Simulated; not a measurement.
# SnAu (Yuanjiangite) (P6_3/mmc): notebook

Aim: see how the results for SnAu (Yuanjiangite) move with the level of theory and the settings. Levels: PBE+D3(BJ), PBE+D4, PBEsol+D3(BJ), PBE. Tasks: relaxation of cell and atoms, single point.

Program: an electronic-structure code. These are calculated values, not measurements. Logs are shortened: lines on timing, memory, paths and dates and some standing lists are left out, and cuts for length are marked.

### Step 1. Starting point

It takes space group P6_3/mmc (No. 194, hexagonal). Conventional cell: a = 4.314 Å, b = 4.314 Å, c = 5.512 Å, α = 90.00°, β = 90.00°, γ = 120.00°. Au (site symmetry -3m) is surrounded by 2 Au at 2.76 Å and 6 Sn at 2.85 Å. Sn (site symmetry -6m2) has 6 Au at 2.85 Å as nearest neighbours.

### Step 2. Relaxation of cell and atoms, PBE+D3(BJ)

Contents of input.yaml:

```yaml
crystal:
  lattice:
    - [4.314, 0.0, 0.0]
    - [-2.157, 3.7360335919, 0.0]
    - [0.0, 0.0, 5.512]
  atoms:
    - { symbol: Au, position: [0.0, 0.0, 0.5] }
    - { symbol: Au, position: [0.0, 0.0, 0.0] }
    - { symbol: Sn, position: [0.6666666667, 0.3333333333, 0.75] }
    - { symbol: Sn, position: [0.3333333333, 0.6666666667, 0.25] }
hamiltonian:
  xc: pbe
  pseudopotentials: { kind: paw }
  dispersion: d3bj
kpoints:
  mp_grid: { grid: [7, 7, 5] }
scf:
  occupations: { method: fermi_dirac, width: 0.05 }
output:
  forces: true
  stress: true
relax:
  f_tol: 0.01
  max_steps: 40
  cell: { stress_tol: 0.05 }
```

Potentials or basis: built-in PAW.

Launch:

```bash
> dft run input.yaml --threads 2 --pin off --max-ram 5632MiB --backend cpu --events-out ev --progress --plain --runs-dir out
```

Output:

```text
Warning: RAYON_NUM_THREADS=2 ignored (pool sized by the plan → 2); use --threads N
Engine: dft, x86_64-unknown-linux-gnu
Pseudopotentials: kind: paw
Pseudopotential: Au, paw, valence charge 19, recommended cutoff 420 eV (normal), Au.paw
Pseudopotential: Sn, paw, valence charge 14, recommended cutoff 420 eV (normal), Sn.paw
Functional definition: PBE
  parameter kappa = 0.804
  parameter beta = 0.06672455060314922
  exchange = pbe_x(kappa = kappa, mu = beta*pi^2/3)
  correlation = pbe_c(beta = beta)
Crystal: 4 atoms, lattice volume = 88.838 Å³
Basis set: ecut = 420 eV, 1753 PW (Γ), exchange–correlation on 60×60×80 points (8 copies of the dense FFT grid, shifted against one another)
Bands: 40, of which v1, the nominal top of the filled ones, is band 33 counted from 1 (32 counted from 0)
Symmetry: 24 space group operations
Space group: P63/mmc (ITA 194), of the structure as read, at distance tolerance 4.5e-5 Å
k-points: 24 of 245
Non-local potential: Au, projectors of the file, l = 0: 3, l = 1: 2, l = 2: 2, l = 3: 1
Non-local potential: Sn, projectors of the file, l = 0: 2, l = 1: 2, l = 2: 2, l = 3: 2
PAW form: soft (Blöchl's): semilocal exchange-correlation on the pseudo side does not see the compensation charge
PAW one-centre angular grid: Au, 590 points (default); XC on 64 Gauss nodes
PAW one-centre angular grid: Sn, 590 points (default); XC on 64 Gauss nodes
Initial density: superposition of atomic densities (neutral atoms: chi_scale 0, normalization atom), corrected by the library's trained network
Initial wavefunctions: pseudopotential atomic-orbital guess
Functional: x = pbe(κ = 0.804, μ = 0.2195149727645171), c = pbe(β = 0.06672455060314922)
SCF iter   1: F=—  HF=-38349.659325 eV  |F-HF|=—  |Δ(HF+E_count)|=         —  Δρ=1.64e-3  dr2=1.47e-3  ethr=1.77e-3  ⟨swp⟩=7.0  Hψ=3952  notcnv=0  defer=6
preconditioner: auto → LDOS  [metal: Δε(μ)=0.041 eV  Ē_g=15.799 eV  σ=0.050 eV  W_gap=0.20  n_scr=22 (ndim 8)  ℏωp=27.9 eV  f_vac=0.022  D(μ)=2.33/eV (n_scr^D=20)  β→1.0]
SCF iter   2: F=—  HF=-38349.660556 eV  |F-HF|=—  |Δ(HF+E_count)|=   1.23e-3  Δρ=7.63e-4  dr2=4.21e-4  ethr=2.23e-6  ⟨swp⟩=2.8  Hψ=2055  notcnv=0  defer=27
SCF iter   3: F=—  HF=-38349.660436 eV  |F-HF|=—  |Δ(HF+E_count)|=   1.20e-4  Δρ=2.03e-4  dr2=3.78e-5  ethr=6.37e-7  ⟨swp⟩=2.0  Hψ=1700  notcnv=0  defer=27
SCF iter   4: F=—  HF=-38349.660474 eV  |F-HF|=—  |Δ(HF+E_count)|=   3.75e-5  Δρ=4.39e-5  dr2=2.44e-6  ethr=5.73e-8  ⟨swp⟩=2.0  Hψ=1253  notcnv=0  defer=27
SCF iter   5: F=—  HF=-38349.660474 eV  |F-HF|=—  |Δ(HF+E_count)|=   3.54e-7  Δρ=1.60e-5  dr2=1.53e-7  ethr=3.69e-9  ⟨swp⟩=2.0  Hψ=1513  notcnv=0  defer=27
SCF iter   6: F=-38349.660474 eV  HF=-38349.660474 eV  |F-HF|=8.15e-9  |Δ(HF+E_count)|=   2.50e-8  Δρ=3.39e-6  dr2=1.05e-8  ethr=1.52e-10  ⟨swp⟩=4.2  Hψ=3205  notcnv=0
SCF 1 converged in 6 iterations: F = -38349.660474 eV  dr2 = 1.05e-8
relax step   1: F+E_penalty+E_count = -38349.66047400 eV  Δ(F+E_penalty+E_count) = +0.000e0 eV  max|allowed force component| = 8.674e-17 eV/Å  Δτ_max = 0.0000 Å  P = +2.850 GPa  Ω = 88.838 Å³  (6 SCF iters, dr2 threshold 1.00e-7 eV, accepted)
Crystal: 4 atoms, lattice volume = 95.049 Å³
Basis set: ecut = 420 eV, 1849 PW (Γ), exchange–correlation on 60×60×80 points (8 copies of the dense FFT grid, shifted against one another)
Initial density: handed on by an earlier stage of this run
Initial wavefunctions: those handed on with the density
iter 1 solved again at ethr=1.71e-4 eV; its pass at ethr=3.10e-3 eV (dr2=1.13e-1 eV) is discarded
SCF iter   1: F=—  HF=-38349.683844 eV  |F-HF|=—  |Δ(HF+E_count)|=         —  Δρ=8.13e-3  dr2=1.15e-1  ethr=1.71e-4  ⟨swp⟩=1.8  Hψ=4606  notcnv=0
preconditioner: auto → LDOS  [metal: Δε(μ)=0.157 eV  Ē_g=15.434 eV  σ=0.050 eV  W_gap=0.47  n_scr=22 (ndim 8)  ℏωp=26.9 eV  f_vac=0.030  D(μ)=2.15/eV (n_scr^D=20)  β→1.0]
SCF iter   2: F=—  HF=-38349.659107 eV  |F-HF|=—  |Δ(HF+E_count)|=   2.47e-2  Δρ=4.81e-3  dr2=1.80e-2  ethr=1.71e-4  ⟨swp⟩=2.2  Hψ=1451  notcnv=0
SCF iter   3: F=—  HF=-38349.655441 eV  |F-HF|=—  |Δ(HF+E_count)|=   3.67e-3  Δρ=1.44e-3  dr2=2.50e-3  ethr=2.73e-5  ⟨swp⟩=2.0  Hψ=2020  notcnv=0  defer=32
SCF iter   4: F=—  HF=-38349.654837 eV  |F-HF|=—  |Δ(HF+E_count)|=   6.04e-4  Δρ=2.64e-4  dr2=1.16e-4  ethr=3.80e-6  ⟨swp⟩=2.0  Hψ=1190  notcnv=0  defer=32
SCF iter   5: F=—  HF=-38349.654786 eV  |F-HF|=—  |Δ(HF+E_count)|=   5.05e-5  Δρ=6.06e-5  dr2=2.25e-6  ethr=1.75e-7  ⟨swp⟩=2.4  Hψ=1477  notcnv=0  defer=32
SCF iter   6: F=-38349.654786 eV  HF=-38349.654786 eV  |F-HF|=1.59e-9  |Δ(HF+E_count)|=   5.51e-7  Δρ=1.20e-5  dr2=1.14e-7  ethr=6.06e-10  ⟨swp⟩=5.0  Hψ=3444  notcnv=0
SCF 2 converged in 6 iterations: F = -38349.654786 eV  dr2 = 1.14e-7
relax step   2: F+E_penalty+E_count = -38349.65478590 eV  Δ(F+E_penalty+E_count) = +5.688e-3 eV  max|allowed force component| = 2.371e-17 eV/Å  Δτ_max = 0.0000 Å  P = -2.735 GPa  Ω = 95.049 Å³  energy of the carried Pulay correction = -2.263e-3 eV  (6 SCF iters, dr2 threshold 4.00e-7 eV, rejected (line search))
Crystal: 4 atoms, lattice volume = 91.583 Å³
Basis set: ecut = 420 eV, 1825 PW (Γ), exchange–correlation on 60×60×80 points (8 copies of the dense FFT grid, shifted against one another)
iter 1 solved again at ethr=4.95e-5 eV; its pass at ethr=3.10e-3 eV (dr2=3.27e-2 eV) is discarded
SCF iter   1: F=—  HF=-38349.695510 eV  |F-HF|=—  |Δ(HF+E_count)|=         —  Δρ=4.46e-3  dr2=3.29e-2  ethr=4.95e-5  ⟨swp⟩=1.5  Hψ=4567  notcnv=0
preconditioner: auto → LDOS  [metal: Δε(μ)=0.061 eV  Ē_g=15.604 eV  σ=0.050 eV  W_gap=0.29  n_scr=22 (ndim 8)  ℏωp=27.4 eV  f_vac=0.021  D(μ)=2.46/eV (n_scr^D=20)  β→1.0]
SCF iter   2: F=—  HF=-38349.687927 eV  |F-HF|=—  |Δ(HF+E_count)|=   7.58e-3  Δρ=2.08e-3  dr2=2.74e-3  ethr=4.95e-5  ⟨swp⟩=2.0  Hψ=1438  notcnv=0
SCF iter   3: F=—  HF=-38349.687463 eV  |F-HF|=—  |Δ(HF+E_count)|=   4.64e-4  Δρ=8.46e-4  dr2=7.80e-4  ethr=4.15e-6  ⟨swp⟩=2.0  Hψ=1748  notcnv=0
SCF iter   4: F=—  HF=-38349.687269 eV  |F-HF|=—  |Δ(HF+E_count)|=   1.94e-4  Δρ=2.38e-4  dr2=8.74e-5  ethr=1.18e-6  ⟨swp⟩=2.0  Hψ=1192  notcnv=0
SCF iter   5: F=—  HF=-38349.687256 eV  |F-HF|=—  |Δ(HF+E_count)|=   1.30e-5  Δρ=5.07e-5  dr2=2.66e-6  ethr=1.32e-7  ⟨swp⟩=2.2  Hψ=1320  notcnv=0
SCF iter   6: F=—  HF=-38349.687272 eV  |F-HF|=—  |Δ(HF+E_count)|=   1.58e-5  Δρ=9.63e-6  dr2=8.32e-8  ethr=4.02e-9  ⟨swp⟩=2.0  Hψ=1520  notcnv=0
SCF iter   7: F=—  HF=-38349.687272 eV  |F-HF|=—  |Δ(HF+E_count)|=   9.42e-9  Δρ=1.95e-6  dr2=2.39e-9  ethr=1.26e-10  ⟨swp⟩=2.2  Hψ=1402  notcnv=0
SCF iter   8: F=—  HF=-38349.687272 eV  |F-HF|=—  |Δ(HF+E_count)|=   2.31e-9  Δρ=3.24e-7  dr2=7.71e-11  ethr=3.62e-12  ⟨swp⟩=2.0  Hψ=1317  notcnv=0
SCF iter   9: F=-38349.687272 eV  HF=-38349.687272 eV  |F-HF|=0.00e0  |Δ(HF+E_count)|=  3.64e-11  Δρ=5.12e-8  dr2=7.10e-13  ethr=1.00e-12  ⟨swp⟩=4.8  Hψ=3250  notcnv=0
SCF 3 converged in 9 iterations: F = -38349.687272 eV  dr2 = 7.10e-13
relax step   3: F+E_penalty+E_count = -38349.68727219 eV  Δ(F+E_penalty+E_count) = -2.680e-2 eV  max|allowed force component| = 3.585e-17 eV/Å  Δτ_max = 0.0000 Å  P = +0.061 GPa  Ω = 91.583 Å³  energy of the carried Pulay correction = -1.021e-3 eV  (9 SCF iters, accepted)
Crystal: 4 atoms, lattice volume = 91.635 Å³
iter 1 solved again at ethr=4.17e-8 eV; its pass at ethr=3.10e-3 eV (dr2=2.75e-5 eV) is discarded
SCF iter   1: F=—  HF=-38349.687341 eV  |F-HF|=—  |Δ(HF+E_count)|=         —  Δρ=1.12e-4  dr2=9.42e-6  ethr=4.17e-8  ⟨swp⟩=3.0  Hψ=4663  notcnv=0
preconditioner: auto → LDOS  [metal: Δε(μ)=0.057 eV  Ē_g=15.612 eV  σ=0.050 eV  W_gap=0.27  n_scr=22 (ndim 8)  ℏωp=27.4 eV  f_vac=0.023  D(μ)=2.38/eV (n_scr^D=20)  β→1.0]
SCF iter   2: F=—  HF=-38349.687346 eV  |F-HF|=—  |Δ(HF+E_count)|=   5.04e-6  Δρ=4.12e-5  dr2=1.21e-6  ethr=1.43e-8  ⟨swp⟩=2.0  Hψ=1274  notcnv=0
SCF iter   3: F=—  HF=-38349.687346 eV  |F-HF|=—  |Δ(HF+E_count)|=   2.88e-7  Δρ=1.14e-5  dr2=1.31e-7  ethr=1.84e-9  ⟨swp⟩=2.0  Hψ=1724  notcnv=0
SCF iter   4: F=-38349.687346 eV  HF=-38349.687346 eV  |F-HF|=3.89e-9  |Δ(HF+E_count)|=   3.24e-8  Δρ=1.99e-6  dr2=5.19e-9  ethr=1.49e-10  ⟨swp⟩=4.1  Hψ=2976  notcnv=0
SCF 4 converged in 4 iterations: F = -38349.687346 eV  dr2 = 5.19e-9
relax step   4: F+E_penalty+E_count = -38349.68734601 eV  Δ(F+E_penalty+E_count) = -7.383e-5 eV  max|allowed force component| = 4.337e-17 eV/Å  Δτ_max = 0.0000 Å  P = -0.001 GPa  Ω = 91.635 Å³  energy of the carried Pulay correction = -1.041e-3 eV  (4 SCF iters, dr2 threshold 9.83e-8 eV, accepted)
Initial wavefunctions: pseudopotential atomic-orbital guess (no wavefunctions were taken with the density)
iter 1 solved again at ethr=4.57e-8 eV; its pass at ethr=3.10e-3 eV (dr2=3.02e-5 eV) is discarded
SCF iter   1: F=—  HF=-38349.687782 eV  |F-HF|=—  |Δ(HF+E_count)|=         —  Δρ=2.54e-4  dr2=1.67e-6  ethr=4.57e-8  ⟨swp⟩=4.1  Hψ=6693  notcnv=0
SCF iter   2: F=—  HF=-38349.688359 eV  |F-HF|=—  |Δ(HF+E_count)|=   5.77e-4  Δρ=1.68e-5  dr2=1.60e-7  ethr=2.53e-9  ⟨swp⟩=2.0  Hψ=1748  notcnv=0
SCF iter   3: F=—  HF=-38349.688359 eV  |F-HF|=—  |Δ(HF+E_count)|=   8.18e-8  Δρ=8.18e-6  dr2=5.15e-8  ethr=2.42e-10  ⟨swp⟩=2.0  Hψ=1749  notcnv=0
SCF iter   4: F=—  HF=-38349.688359 eV  |F-HF|=—  |Δ(HF+E_count)|=   1.26e-8  Δρ=2.33e-6  dr2=4.42e-9  ethr=7.80e-11  ⟨swp⟩=2.0  Hψ=1499  notcnv=0
SCF iter   5: F=—  HF=-38349.688359 eV  |F-HF|=—  |Δ(HF+E_count)|=  6.26e-10  Δρ=3.83e-7  dr2=1.45e-10  ethr=6.69e-12  ⟨swp⟩=2.0  Hψ=1570  notcnv=0
SCF iter   6: F=-38349.688359 eV  HF=-38349.688359 eV  |F-HF|=7.28e-12  |Δ(HF+E_count)|=  1.46e-11  Δρ=5.07e-8  dr2=2.25e-12  ethr=1.00e-12  ⟨swp⟩=5.0  Hψ=3494  notcnv=0
SCF 5 converged in 6 iterations: F = -38349.688359 eV  dr2 = 2.25e-12
relax step   5: F+E_penalty+E_count = -38349.68835935 eV  Δ(F+E_penalty+E_count) = -1.013e-3 eV  max|allowed force component| = 4.395e-17 eV/Å  Δτ_max = 0.0000 Å  P = -0.006 GPa  Ω = 91.635 Å³  stress off target by 3.02e-2 GPa  SCF on the basis re-selected at this cell (its energy is not comparable with the rows above)  (6 SCF iters)
basis re-selected at this cell: Δ(F+E_penalty+E_count) = -1.013e-3 eV, ΔP = -0.005 GPa vs the last step (what re-selecting the basis moved, of the pressure what is left beyond the Pulay correction that the steps carried, after the strain that the cell walked since its last selection, with what the two solves' SCF thresholds leave and, on support functions, any second-order correction that the steps lacked; it is no measure of the basis error at this ecutwfc). This SCF's stress stands 3.02e-2 GPa from its target on what of the cell is left free (relax.cell.stress_tol is 5.00e-2 GPa) and its largest allowed force component is 4.39e-17 eV/Å (relax.f_tol is 1.00e-2 eV/Å): within both
SCF converged after 6 iterations
Free energy (F): -38349.688359 eV
Harris-Foulkes:  -38349.688359 eV  (|F-HF|=7.28e-12)
Internal energy: -38349.670158 eV  (E = F + TS)
E sigma→0 (E₀):  -38349.679259 eV
Entropy (-TS):   -0.018201 eV (-4.550 meV/atom)
Fermi energy:    14.034106 eV
--- Per-component energies (eV) ---
  E_band       = -763.560143
  E_kinetic    = 1583.508144
  E_local      = -6359.739827  (includes V_loc(G=0)·N_el)
  E_nonlocal   = 80.325901
  E_hartree    = 3055.229513
  E_xc         = -1222.417913
  E_vxc        = -744.382001  (∫ρ·V_xc dr)
  E_paw        = -27685.749139  (= ΣΔE_a)
  E_vpaw       = -1433.734228  (= ΣTr[D̂ρ^β])
  E_aug_tail   = 0.002819  (compensation charges beyond the density's cutoff)
  E_ewald      = -7798.924044
  E_disp       = -1.905612  (pairwise vdW)
  E_smearing   = -0.018201  (= −TS)
  E_closure    = 0.000000  (closes the sum)
  Σ components = -38349.688359   (vs F -38349.688359, Δ=0.00e0)
--- Forces (eV/Å), atoms counted from 1 ---
  atom   1  Au     0.00000000    -0.00000000     0.00000000
  atom   2  Au    -0.00000000     0.00000000     0.00000000
  atom   3  Sn    -0.00000000    -0.00000000    -0.00000000
  atom   4  Sn     0.00000000     0.00000000     0.00000000
  max |Σ_I F_I| component: 1.05e-30 eV/Å
--- Stress (GPa, compression-positive) ---
       -0.023977       0.000000       0.000000
        0.000000      -0.023977      -0.000000
        0.000000      -0.000000       0.030164
  P = ⅓ Tr σ = -0.0059 GPa (-0.059 kbar)
--- Relaxed structure (4 steps of the walk, 3 accepted, 1 SCFs on fresh bases) ---
  F+E_penalty+E_count = -38349.68835935 eV   max|allowed force component| = 4.395e-17 eV/Å   (the final SCF, on the basis selected at the relaxed cell)
  cell:  # Å, volume = 91.6354 Å³
    - [4.34096956692844, 0.0, -4.965419947980458e-34]
    - [-2.17048478346422, 3.759389922015161, 1.7255340071182592e-18]
    - [-3.1721597998798987e-34, 2.545786383672655e-18, 5.615123401869056]
  atoms:
    - { symbol: Au, position: [1.4444474582904269e-34, 2.407412430484045e-34, 0.5] }
    - { symbol: Au, position: [1.3852297246070577e-34, 2.7681342556288e-34, 0.0] }
    - { symbol: Sn, position: [0.6666666666666666, 0.3333333333333333, 0.75] }
    - { symbol: Sn, position: [0.3333333333333333, 0.6666666666666666, 0.25] }
```

It took 11 s on 2 threads of Intel Xeon Platinum 8259CL at 2.50GHz (Skylake/Cascade Lake), shared host; peak memory 0.49 GiB.

Results:

| Quantity | Value |
| --- | --- |
| Free energy | -38349.6884 eV |
| Relaxed volume | 22.91 Å³/atom |
| Relaxed cell | a = 4.341 Å, b = 4.341 Å, c = 5.615 Å, α = 90.00°, β = 90.00°, γ = 120.00° |
| Space group after relaxing (to 0.05 Å) | P6_3/mmc (No. 194) |
| Energy gained by relaxing | 7.0 meV/atom |
| Ionic steps | 4 |
| Pressure after relaxing | 0.0 GPa |

The path:
| step | energy change (eV) | largest force (eV/Å) | volume (Å³) |
| --- | --- | --- | --- |
| 1 | 0.0000 | 0.0000 | 88.84 |
| 2 | -0.0268 | 0.0000 | 91.58 |
| 3 | -0.0269 | 0.0000 | 91.64 |
| 4 | -0.0279 | 0.0000 | 91.64 |

Final structure:
```
CELL_PARAMETERS angstrom
4.34097 0.00000 0.00000
-2.17048 3.75939 0.00000
0.00000 0.00000 5.61512
ATOMIC_POSITIONS crystal
Au 0.00000 0.00000 0.50000
Au 0.00000 0.00000 0.00000
Sn 0.66667 0.33333 0.75000
Sn 0.33333 0.66667 0.25000
```

Caveat: the plane-wave basis is chosen anew once the cell has moved, so the energies of steps on either side of that aren't comparable. The run has no spin-orbit coupling, so splittings on Au are missing.

[end of part 1 of 2]
